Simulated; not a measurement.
# TbO2 (Fm-3m): a series of runs

One crystal, TbO2, is run at these levels: PBEsol; tasks: band structure, phonons, elastic constants.

Program: an electronic-structure code. These are calculated values, not measurements. Logs are shortened: lines on timing, memory, paths and dates and some standing lists are left out, and cuts for length are marked.

## Step 1: Starting point

The structure is cubic, space group Fm-3m (No. 225). Conventional cell: a = 5.220 Å, b = 5.220 Å, c = 5.220 Å, α = 90.00°, β = 90.00°, γ = 90.00°. Around Tb (site symmetry m-3m) lie 8 O at 2.26 Å. O (site symmetry -43m) is surrounded by 4 Tb at 2.26 Å.

## Step 2: Band structure, PBEsol, non-collinear spin, ferromagnetic start, spin-orbit coupling

Contents of input.yaml:

```yaml
crystal:
  lattice:
    - [0.0, 2.61, 2.61]
    - [2.61, 0.0, 2.61]
    - [2.61, 2.61, 0.0]
  atoms:
    - { symbol: Tb, position: [0.0, 0.0, 0.0], spin: 6.0, spin_axis: [6.0, 0.0, 0.0] }
    - { symbol: O, position: [0.75, 0.75, 0.75] }
    - { symbol: O, position: [0.25, 0.25, 0.25] }
hamiltonian:
  xc: pbesol
  pseudopotentials: { kind: paw_fr }
magnetization:
  noncollinear: true
  spin_orbit: true
kpoints:
  mp_grid: { grid: [9, 9, 9] }
  band_path:
    path:
      - [[0.0, 0.0, 0.0], [0.5, 0.0, 0.5], [0.5, 0.25, 0.75], [0.375, 0.375, 0.75], [0.0, 0.0, 0.0], [0.5, 0.5, 0.5], [0.625, 0.25, 0.625], [0.5, 0.25, 0.75], [0.5, 0.5, 0.5], [0.375, 0.375, 0.75]]
      - [[0.625, 0.25, 0.625], [0.5, 0.0, 0.5]]
    npoints: 14
scf:
  occupations: { method: fermi_dirac, width: 0.05 }
  n_extra_bands: 7
output:
  forces: true
  stress: true
  eigenvalues: true
  fatbands: false
```

Potentials or basis: built-in PAW.

Command:

```bash
> dft run input.yaml --threads 2 --pin off --max-ram 5632MiB --backend cpu --events-out ev --progress --plain --runs-dir out
```

The program printed:

```text
Warning: output.stress: scf.convergence.dr2_threshold = 1e-7 eV (the SCF's general default) is looser than the 3e-10 eV advised for a printed stress (1e-10 eV for each atom of the cell: 3). What an SCF threshold leaves in a stress goes as its square root, and in the free energy as the threshold itself, and one threshold admits the most on a small cell: of the crystals measured, under no hybrid functional and no lock of the moments, on runs that ended without the residual-converged pass, on stresses that held no estimate of that error, the worst erred by over 100 MPa in a component at 1e-7 eV an atom and by under 5 at 1e-10. Set scf.convergence.dr2_threshold to 3e-10 eV or tighter. The threshold is an SCF's pass mark: one that does not reach it within its budget of iterations ends unconverged, or closes short of it on a stop that the run arms, and scf.convergence.dr2_threshold's page says what that costs each kind of run
Warning: RAYON_NUM_THREADS=2 ignored (pool sized by the plan → 2); use --threads N
scf.n_extra_bands = 7 over 31 filled bands (N_el = 31.0): the run solves 38 bands
Engine: dft, aarch64-unknown-linux-gnu
Pseudopotentials: kind: paw_fr
Pseudopotential: Tb, paw_fr, valence charge 19, recommended cutoff 420 eV (normal), Tb.paw#standard-fr
Pseudopotential: O, paw_fr, valence charge 6, recommended cutoff 420 eV (normal), O.paw#standard-fr
Functional definition: PBEsol
  exchange = pbesol_x
  correlation = pbesol_c
Crystal: 3 atoms, lattice volume = 35.559 Å³
Basis set: ecut = 420 eV, 725 PW (Γ), exchange–correlation on 50×50×50 points (8 copies of the dense FFT grid, shifted against one another)
Bands: 38, of which v1, the nominal top of the filled ones, is band 31 counted from 1 (30 counted from 0)
Symmetry: 8 space group operations + 8 with time reversal
Magnetic group: BNS 139.537 (UNI 1197), of the structure as read, at distance tolerance 3.3e-5 Å
k-points: 75 of 729 (time reversal used)
Projection manifold: j_resolved (fully-relativistic pseudo-atomic orbitals)
Non-local potential: Tb, projectors of the file, l = 0: 3, l = 1: 4, l = 2: 4, l = 3: 6
Non-local potential: O, projectors of the file, l = 0: 2, l = 1: 4, l = 2: 2
PAW form: soft (Blöchl's): semilocal exchange-correlation on the pseudo side does not see the compensation charge
PAW frozen core: Tb, regenerated for the run's functional, and the local potential with it (the file was generated under x = pbe(κ = 0.804, μ = 0.2195149727645171), c = pbe(β = 0.06672455060314922))
PAW frozen core: O, regenerated for the run's functional, and the local potential with it (the file was generated under x = pbe(κ = 0.804, μ = 0.2195149727645171), c = pbe(β = 0.06672455060314922))
PAW one-centre angular grid: Tb, 590 points (default); XC on 64 Gauss nodes
PAW one-centre angular grid: O, 110 points (default); XC on 64 Gauss nodes
Initial density: superposition of atomic densities (chi_scale 0.1, normalization cell)
Starting moments: Σ|m| = 6 μB on 1 of 3 sites
Initial wavefunctions: pseudopotential atomic-orbital guess
Functional: x = pbesol(κ = 0.804, μ = 0.12345679012345678), c = pbesol(β = 0.046)
SCF iter   1: F=—  HF=-10980.140349 eV  |F-HF|=—  |Δ(HF+E_count)|=         —  Δρ=5.81e-1  dr2=3.52e1  dr2_m=2.75e1  ethr=3.10e-3  |M|=6.81e0 ∫|m|=6.92e0 μB  |m|>n=0.0e0 m-floor=0.0e0 τ_xc=0.0e0 mc-row=0.0e0  β_m=1.00  ⟨swp⟩=6.2  Hψ=12506  notcnv=0
preconditioner: auto → none  [insulator: Δε(μ)=1.852 eV  Ē_g=12.567 eV  σ=0.050 eV  W_gap=1.00  n_scr=14 (ndim 8)  ℏωp=33.5 eV  f_vac=0.000  D(μ)=0.00/eV (n_scr^D=0)  ε∞_Penn≈8.1]
SCF iter   2: F=—  HF=-10980.120079 eV  |F-HF|=—  |Δ(HF+E_count)|=   2.03e-2  Δρ=1.10e0  dr2=3.97e2  dr2_m=8.41e1  ethr=3.10e-3  |M|=6.69e-1 ∫|m|=8.71e-1 μB  |m|>n=2.8e-3 m-floor=2.8e-3 τ_xc=7.1e-4 mc-row=2.8e-3  β_m=0.30  ⟨swp⟩=5.0  Hψ=11322  notcnv=0  defer=11
preconditioner: auto → Kerker (q_TF=auto, 2.667 Å⁻¹)  [metal: Δε(μ)=0.048 eV  Ē_g=9.250 eV  σ=0.050 eV  W_gap=0.23  n_scr=14 (ndim 8)  ℏωp=33.5 eV  f_vac=0.000  D(μ)=2.39/eV (n_scr^D=26)]
spin=Noncollinear: Kerker preconditioning applied to the charge; magnetization (m_x, m_y, m_z) channels mix plain (no charge-response kernel on spin).
SCF iter   3: F=—  HF=-10975.509952 eV  |F-HF|=—  |Δ(HF+E_count)|=    4.61e0  Δρ=4.10e-1  dr2=2.21e1  dr2_m=1.37e1  ethr=3.10e-3  |M|=6.74e0 ∫|m|=6.74e0 μB  |m|>n=0.0e0 m-floor=0.0e0 τ_xc=1.1e-3 mc-row=0.0e0  β_m=1.00  ⟨swp⟩=4.2  Hψ=8632  notcnv=0  defer=30
SCF iter   4: F=—  HF=-10967.694638 eV  |F-HF|=—  |Δ(HF+E_count)|=    7.82e0  Δρ=1.89e-1  dr2=1.10e1  dr2_m=9.29e-2  ethr=3.10e-3  |M|=6.84e0 ∫|m|=6.84e0 μB  |m|>n=1.2e-3 m-floor=1.2e-3 τ_xc=2.1e-3 mc-row=1.2e-3  β_m=1.00  ⟨swp⟩=3.4  Hψ=6835  notcnv=0
SCF iter   5: F=—  HF=-10970.086514 eV  |F-HF|=—  |Δ(HF+E_count)|=    2.39e0  Δρ=3.71e-1  dr2=3.31e1  dr2_m=1.12e1  ethr=3.10e-3  |M|=4.65e0 ∫|m|=4.66e0 μB  |m|>n=3.2e-4 m-floor=8.3e-4 τ_xc=2.0e-3 mc-row=8.3e-4  β_m=0.30  ⟨swp⟩=5.0  Hψ=8022  notcnv=0
[... 14 lines left out ...]
SCF iter  18: F=—  HF=-10974.077563 eV  |F-HF|=—  |Δ(HF+E_count)|=   1.08e-3  Δρ=2.14e-3  dr2=1.65e-3  dr2_m=3.44e-5  ethr=1.59e-6  |M|=6.89e0 ∫|m|=6.89e0 μB  |m|>n=0.0e0 m-floor=0.0e0 τ_xc=9.0e-4 mc-row=0.0e0  β_m=0.35  ⟨swp⟩=2.0  Hψ=4960  notcnv=0
SCF iter  19: F=—  HF=-10974.078479 eV  |F-HF|=—  |Δ(HF+E_count)|=   9.16e-4  Δρ=8.65e-4  dr2=1.11e-5  dr2_m=6.12e-5  ethr=1.59e-6  |M|=6.89e0 ∫|m|=6.89e0 μB  |m|>n=0.0e0 m-floor=0.0e0 τ_xc=8.8e-4 mc-row=0.0e0  β_m=0.67  ⟨swp⟩=2.0  Hψ=5040  notcnv=0
SCF iter  20: F=—  HF=-10974.078701 eV  |F-HF|=—  |Δ(HF+E_count)|=   2.22e-4  Δρ=8.23e-4  dr2=1.84e-4  dr2_m=5.52e-5  ethr=3.57e-8  |M|=6.89e0 ∫|m|=6.89e0 μB  |m|>n=0.0e0 m-floor=0.0e0 τ_xc=8.7e-4 mc-row=0.0e0  β_m=0.67  ⟨swp⟩=2.5  Hψ=5236  notcnv=0
SCF iter  21: F=—  HF=-10974.078692 eV  |F-HF|=—  |Δ(HF+E_count)|=   8.91e-6  Δρ=1.52e-4  dr2=7.80e-6  dr2_m=1.86e-6  ethr=3.57e-8  |M|=6.89e0 ∫|m|=6.89e0 μB  |m|>n=0.0e0 m-floor=0.0e0 τ_xc=8.7e-4 mc-row=0.0e0  β_m=0.51  ⟨swp⟩=2.0  Hψ=5163  notcnv=0
SCF iter  22: F=—  HF=-10974.078691 eV  |F-HF|=—  |Δ(HF+E_count)|=   4.23e-7  Δρ=2.83e-5  dr2=1.73e-7  dr2_m=6.55e-8  ethr=2.52e-8  |M|=6.89e0 ∫|m|=6.89e0 μB  |m|>n=0.0e0 m-floor=0.0e0 τ_xc=8.7e-4 mc-row=0.0e0  β_m=0.75  ⟨swp⟩=1.0  Hψ=2850  notcnv=0
SCF iter  23: F=—  HF=-10974.078692 eV  |F-HF|=—  |Δ(HF+E_count)|=   8.59e-8  Δρ=2.52e-5  dr2=2.16e-7  dr2_m=3.38e-8  ethr=3.23e-10  |M|=6.89e0 ∫|m|=6.89e0 μB  |m|>n=0.0e0 m-floor=0.0e0 τ_xc=8.7e-4 mc-row=0.0e0  β_m=0.84  ⟨swp⟩=6.5  Hψ=13001  notcnv=0
SCF iter  24: F=-10974.078692 eV  HF=-10974.078692 eV  |F-HF|=1.06e-8  |Δ(HF+E_count)|=   1.14e-9  Δρ=5.69e-6  dr2=1.26e-8  dr2_m=1.50e-9  ethr=3.23e-10  |M|=6.89e0 ∫|m|=6.89e0 μB  |m|>n=0.0e0 m-floor=0.0e0 τ_xc=8.7e-4 mc-row=0.0e0  ⟨swp⟩=3.6  Hψ=10219  notcnv=0
SCF 1 converged in 24 iterations: F = -10974.078692 eV  dr2 = 1.26e-8
NSCF: frozen V_eff on 142 k-points
SCF converged after 24 iterations
Magnetization: |M| = 6.8939 μB,  M = (+6.8939, -0.0000, +0.0000) μB
Absolute magnetization: 6.8952 μB (∫|m|, with the PAW one-centre terms)
  site 0: m = (+6.1793, +0.0000, -0.0000) μB, |m| = 6.1793 μB  (R = 0.93 Å)
  site 1: m = (+0.3045, -0.0000, +0.0000) μB, |m| = 0.3045 μB  (R = 0.93 Å)
  site 2: m = (+0.3045, +0.0000, +0.0000) μB, |m| = 0.3045 μB  (R = 0.93 Å)
Free energy (F): -10974.078692 eV
Harris-Foulkes:  -10974.078692 eV  (|F-HF|=1.06e-8)
Internal energy: -10974.075174 eV  (E = F + TS)
E sigma→0 (E₀):  -10974.076933 eV
Entropy (-TS):   -0.003518 eV (-1.173 meV/atom)
Fermi energy:    12.648346 eV
--- Per-component energies (eV) ---
  E_band       = 55.223937
  E_kinetic    = 722.138692
  E_local      = -2983.726630  (includes V_loc(G=0)·N_el)
  E_nonlocal   = 725.347262
  E_hartree    = 1161.624902
  E_xc         = -342.762506
  E_vxc        = -403.454052  (∫ρ·V_xc dr)
  E_paw        = -6906.713531  (= ΣΔE_a)
  E_vpaw       = -328.342304  (= ΣTr[D̂ρ^β])
  E_aug_tail   = 0.004859  (compensation charges beyond the density's cutoff)
  E_ewald      = -3350.798673
  E_core_change = 0.810451  (= ΣΔE_core)
  E_smearing   = -0.003518  (= −TS)
  E_closure    = 0.000000  (closes the sum)
  Σ components = -10974.078692   (vs F -10974.078692, Δ=0.00e0)
--- Forces (eV/Å), atoms counted from 1 ---
  atom   1  Tb     0.00000000    -0.00000000    -0.00000000
  atom   2  O      0.00000000     0.00000000     0.00000000
  atom   3  O     -0.00000000     0.00000000    -0.00000000
  max |Σ_I F_I| component: 1.73e-18 eV/Å
--- Stress (GPa, compression-positive) ---
        3.715947       0.000000       0.000000
        0.000000       3.623835       0.000000
        0.000000       0.000000       3.623835
  P = ⅓ Tr σ = 3.6545 GPa (36.545 kbar)
--- Band table (eV; the first three rows and the last of 75) ---
  k-point 0: bands = ["-32.4364", "-29.7807", "-11.5194", "-10.8797", "-7.2023", "-6.4100", "-5.8677", "-5.3941", "-5.2060", "-4.6637", "-3.2146", "-2.6777", "7.7246", "7.8430", "7.8501", "7.8504", "7.9271", "7.9466", "8.0175", "8.2071", "8.2937", "8.2998", "8.3019", "8.4846", "8.6139", "11.6118", "11.6360", "11.6566", "12.2472", "12.2709", "12.2879", "13.0628", "13.1930", "13.2997", "13.5297", "14.0131", "14.0514", "14.2124"]
  k-point 1: bands = ["-32.4300", "-29.7721", "-11.5627", "-10.9277", "-7.3571", "-6.6015", "-6.1336", "-5.5779", "-4.8236", "-4.1166", "-3.3007", "-2.7628", "7.7090", "7.7983", "7.8513", "7.9407", "7.9571", "8.0167", "8.1973", "8.2675", "8.4132", "8.4159", "8.5082", "8.6049", "8.7775", "11.5098", "11.5747", "11.5904", "11.9917", "12.0931", "12.1200", "13.0696", "13.1815", "13.2848", "13.5379", "13.8805", "13.9232", "14.1056"]
  k-point 2: bands = ["-32.4137", "-29.7505", "-11.6754", "-11.0464", "-7.6728", "-7.0087", "-6.4252", "-5.6820", "-4.3031", "-3.6099", "-3.3342", "-2.6607", "7.7097", "7.7748", "7.8713", "7.9804", "8.0490", "8.1640", "8.3464", "8.5014", "8.6124", "8.7076", "8.7101", "9.3402", "9.4137", "11.2223", "11.3255", "11.4506", "11.4912", "11.7574", "11.7988", "13.0698", "13.1564", "13.2293", "13.5473", "13.6307", "13.7376", "13.9482"]
  k-point 74: bands = ["-32.3642", "-29.6848", "-12.0106", "-11.2818", "-8.5181", "-7.4542", "-7.1573", "-6.5808", "-3.3930", "-2.8485", "-2.6564", "-1.8615", "7.5664", "7.7625", "7.9443", "8.0646", "8.0831", "8.2335", "8.5125", "8.6238", "8.7277", "9.0774", "9.2753", "10.5028", "10.7349", "10.8328", "11.0908", "11.5048", "11.5776", "11.9858", "12.4001", "12.9720", "13.0544", "13.0627", "13.3526", "13.3705", "13.6945", "14.2629"]
```

It took 47 s on 2 threads of Arm Neoverse V2, shared host; peak memory 0.57 GiB.

What came out:

| Item | Value |
| --- | --- |
| Free energy | -10974.0787 eV |
| Pressure | 3.7 GPa |
| Band gap on the k mesh | 0.17 eV, indirect (least direct gap 0.17 eV) |
| Band gap along the path | 0.16 eV, indirect (least direct gap 0.21 eV) |
| Net moment | 6.89 μB per cell |
| Absolute moment | 6.90 μB per cell |

Levels at the corners of the path, in eV from the valence-band top:
```csv
point,band 28,band 29,band 30,band 31,band 32,band 33,band 34,band 35
Γ,-1.01,-0.42,-0.40,-0.38,0.40,0.53,0.63,0.86
X,-0.95,-0.90,-0.89,0.00,0.21,0.40,0.42,0.60
W,-1.29,-1.04,-0.75,-0.16,0.31,0.36,0.38,0.69
K,-1.09,-1.09,-0.58,-0.25,0.23,0.41,0.46,0.68
Γ,-1.01,-0.42,-0.40,-0.38,0.40,0.53,0.63,0.86
L,-1.46,-1.42,-1.19,-1.11,0.16,0.43,0.54,0.60
U,-1.09,-1.09,-0.58,-0.25,0.23,0.41,0.46,0.68
W,-1.29,-1.04,-0.75,-0.16,0.31,0.36,0.38,0.69
L,-1.46,-1.42,-1.19,-1.11,0.16,0.43,0.54,0.60
K,-1.09,-1.09,-0.58,-0.25,0.23,0.41,0.46,0.68
U,-1.09,-1.09,-0.58,-0.25,0.23,0.41,0.46,0.68
X,-0.95,-0.90,-0.89,0.00,0.21,0.40,0.42,0.60
```

Moments on the atoms (μB; x, y, z):
```
Tb  6.08 0.00 0.00
O   0.51 0.00 0.00
O   0.51 0.00 0.00
```

Caveat: the magnetic or orbital state may not be the lowest; the pressure holds a Pulay correction of +0.8 GPa for the finite cutoff; without U or exact exchange the f levels are misplaced, which can close gaps and shift moments and volumes; the PAW data sets come from PBE, with cores solved anew for the run's functional, which leaves a small shift of forces and pressure; the thresholds are loose for stress. As with any semilocal functional, this PBEsol gap is likely too small.

(Continued in part 2 of 2.)
